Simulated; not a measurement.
Input for the program (plane-wave DFT, PAW):

```yaml
crystal:
  lattice:
    - [6.4590889384, -1.6801075681, -0.1090532715]
    - [6.4590889384, 1.6801075681, -0.1090532715]
    - [-2.650826785, 0.0, 5.2739846042]
  atoms:
    - { symbol: Ti, position: [0.2555472607, 0.2555472607, 0.2657383581], spin: -0.14 }
    - { symbol: Ti, position: [0.7444527393, 0.7444527393, 0.7342616419], spin: -0.14 }
    - { symbol: Fe, position: [0.0, 0.0, 0.0], spin: 2.5 }
    - { symbol: S, position: [0.3764661955, 0.3764661955, 0.0430903635] }
    - { symbol: S, position: [0.6235338045, 0.6235338045, 0.9569096365] }
    - { symbol: S, position: [0.8816334423, 0.8816334423, 0.5570496896] }
    - { symbol: S, position: [0.1183665577, 0.1183665577, 0.4429503104] }
basis:
  ecutwfc: 420
kpoints:
  mp_grid: { grid: [12, 12, 8] }
  band_path:
    path:
      - [[0.0, 0.0, 0.0], [0.27155246, -0.27155246, 0.0]]
      - [[0.72844754, 0.27155246, 0.0], [0.5, 0.5, 0.0], [0.0, 0.0, 0.0], [0.0, 0.0, 0.5], [0.24965833, -0.24965833, 0.5]]
      - [[-0.24965833, -0.75034167, 0.5], [-0.5, -0.5, 0.5], [0.0, 0.0, 0.0]]
      - [[0.0, -0.5, 0.5], [0.0, 0.0, 0.0], [0.5, 0.0, 0.0]]
    npoints: 14
hamiltonian:
  xc: lda
scf:
  occupations: { method: gaussian, width: 0.1 }
  n_extra_bands: 17
output:
  forces: true
  stress: true
  eigenvalues: true
  populations: true
  dos: { projected: true, de: 0.02, nscf_kmesh: { grid: [18, 18, 12] } }
  bader: true
  write_density: true
  write_potential: true
  elf: true
  volumetric_format: npy
magnetization:
  spin_polarized: true
```

Run as
```bash
dft run input.yaml --threads 2 --pin off --max-ram 5120MiB --backend cpu --events-out ev --progress --plain --runs-dir out
```

All numbers below come from DFT LDA, scalar-relativistic, plane waves, PAW.

Abridged output (iterations and final results):

```
SCF iter   1: F=—  HF=-12808.588189 eV  |F-HF|=—  |Δ(HF+E_count)|=         —  Δρ=5.52e-2 (↑2.53e-2 ↓5.52e-2) dr2=1.72e1  dr2_m=5.99e-1  M=2.391 μB ∫|m|=3.705 μB  β_m=0.30  ethr=3.10e-3  ⟨swp⟩=6.6  Hψ=128841  notcnv=0  defer=627
Mixer restart at iter 1: flushing history
spin=Collinear: Kerker preconditioning applied to the charge; magnetization (m = ρ↑ − ρ↓) channel mixes plain (no charge-response kernel on spin).
SCF iter   2: F=—  HF=-12807.978808 eV  |F-HF|=—  |Δ(HF+E_count)|=   6.09e-1  Δρ=2.78e-2 (↑2.38e-2 ↓2.78e-2) dr2=8.15e0  dr2_m=2.80e-1  M=2.384 μB ∫|m|=3.578 μB  β_m=0.48  ethr=3.10e-3  ⟨swp⟩=2.5  Hψ=47051  notcnv=0  defer=4922
SCF iter   3: F=—  HF=-12807.620509 eV  |F-HF|=—  |Δ(HF+E_count)|=   3.58e-1  Δρ=1.60e-2 (↑1.60e-2 ↓1.10e-2) dr2=1.83e0  dr2_m=8.80e-2  M=2.206 μB ∫|m|=3.124 μB  β_m=0.49  ethr=3.10e-3  ⟨swp⟩=2.7  Hψ=53902  notcnv=0  defer=4888
SCF iter   4: F=—  HF=-12807.327899 eV  |F-HF|=—  |Δ(HF+E_count)|=   2.93e-1  Δρ=1.94e-2 (↑7.72e-3 ↓1.94e-2) dr2=6.16e-1  dr2_m=1.51e-1  M=2.135 μB ∫|m|=2.861 μB  β_m=0.56  ethr=2.86e-3  ⟨swp⟩=2.1  Hψ=40695  notcnv=0  defer=4984
SCF iter   5: F=—  HF=-12807.438213 eV  |F-HF|=—  |Δ(HF+E_count)|=   1.10e-1  Δρ=8.13e-3 (↑8.13e-3 ↓5.93e-3) dr2=1.26e-1  dr2_m=3.65e-2  M=2.023 μB ∫|m|=2.610 μB  β_m=0.70  ethr=9.63e-4  ⟨swp⟩=2.0  Hψ=42361  notcnv=0  defer=5037
SCF iter   6: F=—  HF=-12807.395934 eV  |F-HF|=—  |Δ(HF+E_count)|=   4.23e-2  Δρ=2.73e-3 (↑2.72e-3 ↓2.73e-3) dr2=4.43e-2  dr2_m=2.53e-4  M=1.968 μB ∫|m|=2.491 μB  β_m=0.85  ethr=1.97e-4  ⟨swp⟩=2.3  Hψ=58552  notcnv=0  defer=5266
SCF iter   7: F=—  HF=-12807.396606 eV  |F-HF|=—  |Δ(HF+E_count)|=   6.71e-4  Δρ=2.15e-3 (↑9.74e-4 ↓2.15e-3) dr2=4.77e-3  dr2_m=2.07e-3  M=1.985 μB ∫|m|=2.511 μB  β_m=0.90  ethr=6.92e-5  ⟨swp⟩=2.4  Hψ=44464  notcnv=0  defer=5275
SCF iter   8: F=—  HF=-12807.397811 eV  |F-HF|=—  |Δ(HF+E_count)|=   1.21e-3  Δρ=1.37e-3 (↑1.37e-3 ↓4.52e-4) dr2=2.83e-3  dr2_m=6.01e-4  M=2.006 μB ∫|m|=2.546 μB  β_m=0.95  ethr=7.45e-6  ⟨swp⟩=2.3  Hψ=47907  notcnv=0  defer=5274
SCF iter   9: F=—  HF=-12807.397552 eV  |F-HF|=—  |Δ(HF+E_count)|=   2.59e-4  Δρ=5.17e-4 (↑1.16e-4 ↓5.17e-4) dr2=3.29e-4  dr2_m=8.60e-5  M=2.012 μB ∫|m|=2.564 μB  β_m=0.87  ethr=4.42e-6  ⟨swp⟩=2.3  Hψ=41109  notcnv=0  defer=5266
SCF iter  10: F=—  HF=-12807.397540 eV  |F-HF|=—  |Δ(HF+E_count)|=   1.25e-5  Δρ=1.79e-4 (↑1.71e-4 ↓1.79e-4) dr2=1.66e-5  dr2_m=2.90e-5  M=2.009 μB ∫|m|=2.558 μB  β_m=0.94  ethr=5.14e-7  ⟨swp⟩=2.0  Hψ=35190  notcnv=0  defer=5265
SCF iter  11: F=—  HF=-12807.397536 eV  |F-HF|=—  |Δ(HF+E_count)|=   3.68e-6  Δρ=4.60e-5 (↑4.60e-5 ↓1.69e-5) dr2=3.37e-6  dr2_m=5.72e-7  M=2.009 μB ∫|m|=2.558 μB  β_m=0.97  ethr=2.59e-8  ⟨swp⟩=2.1  Hψ=41305  notcnv=0  defer=5266
SCF iter  12: F=—  HF=-12807.397536 eV  |F-HF|=—  |Δ(HF+E_count)|=   2.85e-7  Δρ=2.01e-5 (↑9.42e-6 ↓2.01e-5) dr2=1.08e-6  dr2_m=4.11e-8  M=2.009 μB ∫|m|=2.558 μB  β_m=0.98  ethr=5.26e-9  ⟨swp⟩=1.6  Hψ=33010  notcnv=0  defer=5266
SCF iter  13: F=—  HF=-12807.397536 eV  |F-HF|=—  |Δ(HF+E_count)|=   2.13e-8  Δρ=4.10e-6 (↑3.65e-6 ↓4.10e-6) dr2=8.13e-8  dr2_m=8.60e-10  M=2.009 μB ∫|m|=2.558 μB  β_m=0.99  ethr=1.69e-9  ⟨swp⟩=2.1  Hψ=35382  notcnv=0  defer=5266
SCF iter  14: F=—  HF=-12807.397536 eV  |F-HF|=—  |Δ(HF+E_count)|=   4.87e-9  Δρ=6.79e-6 (↑2.16e-6 ↓6.79e-6) dr2=1.29e-7  dr2_m=6.22e-9  M=2.009 μB ∫|m|=2.558 μB  β_m=1.00  ethr=1.27e-10  ⟨swp⟩=2.4  Hψ=40721  notcnv=0  defer=5266
SCF iter  15: F=-12807.397536 eV  HF=-12807.397536 eV  |F-HF|=7.49e-8  |Δ(HF+E_count)|=   1.70e-9  Δρ=4.82e-6 (↑2.23e-6 ↓4.82e-6) dr2=7.70e-8  dr2_m=1.99e-9  M=2.009 μB ∫|m|=2.558 μB  ethr=1.27e-10  ⟨swp⟩=13.4  Hψ=194722  notcnv=0
SCF 1 converged in 15 iterations: F = -12807.397536 eV  dr2 = 7.70e-8
SCF converged after 15 iterations
Magnetization: 2.0093 μB (33.0047 up, 30.9953 down)
Absolute magnetization: 2.5629 μB (∫|ρ↑−ρ↓|, with the PAW one-centre terms)
Spin contamination: 0.2857 ħ² per cell (⟨S²⟩ above its minimum at these occupations)
Per-site moments (μB) at R_I (Å): [(-0.07478391, 0.99627047), (-0.07478391, 0.99627047), (1.99024930, 0.96417596), (0.03572414, 0.99443081), (0.03572414, 0.99443081), (0.01793131, 0.96417596), (0.01793131, 0.96417596)]
Free energy (F): -12807.397536 eV
Harris-Foulkes:  -12807.397536 eV  (|F-HF|=7.49e-8)
Internal energy: -12807.376569 eV  (E = F + TS)
E sigma→0 (E₀):  -12807.387053 eV
Entropy (-TS):   -0.020968 eV (-2.995 meV/atom)
Fermi energy:    10.735559 eV
--- Per-component energies (eV) ---
  E_band       = -644.049374
  E_kinetic    = 1327.175728
  E_local      = -5719.572680  (includes V_loc(G=0)·N_el)
  E_nonlocal   = 365.303368
  E_hartree    = 2398.234013
  E_xc         = -697.990035
  E_vxc        = -749.159225  (∫ρ·V_xc dr)
  E_paw        = -5579.308252  (= ΣΔE_a)
  E_vpaw       = -664.279657  (= ΣTr[D̂ρ^β])
  E_aug_tail   = 0.001073  (compensation charges beyond the density's cutoff)
  E_ewald      = -4902.886011
  E_core_change = 1.666226  (= ΣΔE_core)
  E_smearing   = -0.020968  (= −TS)
--- Forces (eV/Å), atoms counted from 1 ---
  atom   1  Ti    -0.05754507     0.00000000    -0.03126357
  atom   2  Ti     0.05754507     0.00000000     0.03126357
  atom   3  Fe     0.00000000     0.00000000     0.00000000
  atom   4  S      0.19745060     0.00000000    -0.18565876
  atom   5  S     -0.19745060     0.00000000     0.18565876
  atom   6  S     -0.21923966     0.00000000     0.19737879
  atom   7  S      0.21923966     0.00000000    -0.19737879
--- Stress (GPa, compression-positive) ---
       -9.799429       0.000000      -0.256630
        0.000000      -9.229087       0.000000
       -0.256630       0.000000      -9.288325
  P = ⅓ Tr σ = -9.4389 GPa (-94.389 kbar)
--- Band table (eV; the first three rows and the last of 640) ---
  k-point 0 ↑: bands = ["-76.5524", "-46.1250", "-46.1102", "-43.1034", "-43.0145", "-42.9181", "-22.8285", "-22.6960", "-22.6892", "-22.6621", "-22.6528", "-22.6320", "-4.1725", "-2.5474", "-2.2680", "-2.0692", "3.5731", "4.3707", "4.8498", "6.2723", "6.5351", "6.7323", "7.2548", "7.7701", "7.9268", "8.2279", "8.9151", "9.1017", "9.4914", "9.7449", "9.9032", "10.0389", "10.2652", "10.3511", "11.3157", "11.4650", "11.7058", "12.2600", "12.6377", "13.3640", "13.8616", "13.8912", "14.4734", "14.7483", "15.6359", "16.0298", "16.2682", "17.3462", "18.9148"]
  k-point 1 ↑: bands = ["-76.5524", "-46.1245", "-46.1107", "-43.1034", "-43.0145", "-42.9181", "-22.8234", "-22.6949", "-22.6928", "-22.6632", "-22.6537", "-22.6329", "-4.1150", "-2.5521", "-2.2961", "-2.1582", "3.6675", "4.4785", "4.9531", "6.2945", "6.5311", "6.7747", "7.2944", "7.6556", "7.9798", "8.1667", "8.7414", "8.9714", "9.1492", "9.6801", "9.8712", "9.9757", "10.1923", "10.6773", "11.4176", "11.4189", "11.7428", "12.2905", "12.5523", "13.4348", "13.6530", "13.8784", "14.4416", "14.9825", "15.9112", "16.2757", "16.5659", "17.4841", "18.9476"]
  k-point 2 ↑: bands = ["-76.5524", "-46.1232", "-46.1121", "-43.1034", "-43.0145", "-42.9181", "-22.8090", "-22.7045", "-22.6918", "-22.6664", "-22.6543", "-22.6355", "-3.9497", "-2.5653", "-2.4583", "-2.2989", "3.9257", "4.7748", "5.2125", "6.3617", "6.5216", "6.8589", "7.3277", "7.4156", "8.0647", "8.1213", "8.2598", "8.4895", "8.6557", "9.7280", "9.7749", "10.0092", "10.0446", "10.9659", "11.2545", "11.6333", "11.8186", "12.3261", "12.3991", "13.3348", "13.6124", "13.8785", "14.3328", "15.5280", "16.5089", "16.9790", "17.2673", "17.8671", "18.9814"]
  k-point 319 ↓: bands = ["-74.3160", "-46.1992", "-46.1938", "-40.9406", "-40.8196", "-40.7726", "-22.8350", "-22.7980", "-22.7595", "-22.7520", "-22.7456", "-22.7334", "-3.4508", "-3.1619", "-2.3298", "-2.2998", "4.6614", "5.1688", "5.9104", "6.1645", "6.5738", "6.8938", "7.1683", "7.4121", "7.5939", "8.2088", "9.1050", "9.1162", "9.4178", "10.3471", "10.4626", "10.5163", "11.3082", "11.4103", "11.9765", "12.3196", "12.4272", "12.4525", "12.8245", "13.0223", "13.2166", "13.2806", "13.9630", "16.4819", "16.9917", "17.0774", "17.6003", "18.9703", "19.3740"]
--- Löwdin populations: 7 sites ---
  site symbol q [e]    m [muB]
     0     Ti     11.4228    -0.1076
     1     Ti     11.4228    -0.1076
     2     Fe     15.4570     2.0401
     3      S      6.3113     0.0640
     4      S      6.3113     0.0640
     5      S      6.2743     0.0368
     6      S      6.2743     0.0368
  spilling = 0.008219 (of n_electrons = 64.000000)
--- Bader charges: 7 sites ---
  site symbol charge [e]  shift [e]    m [muB]
     0     Ti      1.5209     0.0005    -0.0854
     1     Ti      1.5209     0.0005    -0.0854
     2     Fe      0.7333     0.0057     2.0531
     3      S     -0.9666     0.0020     0.0507
     4      S     -0.9666     0.0020     0.0507
     5      S     -0.9209     0.0014     0.0129
     6      S     -0.9209     0.0014     0.0129
  estimated error of the sums over rays = 8.1e-4 e
```

The calculation finished and met its thresholds.

It took 8.5 min on 2 threads of Arm Neoverse V1, with other jobs on the host, peak memory 4.3 GiB.

The cell holds one magnetic atom, so it can only be ferromagnetic; an antiferromagnetic order may lie lower.